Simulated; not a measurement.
## Ir: the effect of functional

The system is Ir.

```
CELL_PARAMETERS angstrom
2.78758 0.00000 0.00000
-1.39379 2.41412 0.00000
0.00000 0.00000 4.52101
ATOMIC_POSITIONS crystal
Ir 0.33333 0.66667 0.25000
Ir 0.66667 0.33333 0.75000
```

This isn't the form of Ir at room conditions, which is fcc.

The cell isn't the ideal one: volume scaled by 1.04.

Alike in all runs:

```yaml
Program: an electronic-structure code
Task: single point
Potentials_or_basis: all-electron LAPW, scalar-relativistic
Cutoff: 268 eV (chosen from the basis error)
Basis_error_allowed: 0.001 eV/atom
k_mesh: 11 × 11 × 6
Occupations: fermi-dirac, width 0.05 eV
Spin: no spin polarisation
```

| functional | pressure (GPa) |
| --- | --- |
| LDA | -28.6 |
| PBEsol | -23.6 |
| r2SCAN | ? |

Task: What does the run with functional r2SCAN give?

Result: Pressure -20.1 GPa.

Runs at the PBE level aren't shown here.

Wall time of the runs with 2 atoms in the input: r2SCAN single point, 37 s; LDA single point, 38 s; PBEsol single point, 40 s. They ran on one thread of Intel Xeon at 2.7 GHz. This isn't a like-for-like benchmark. The hosts were shared, and the program was a development build.
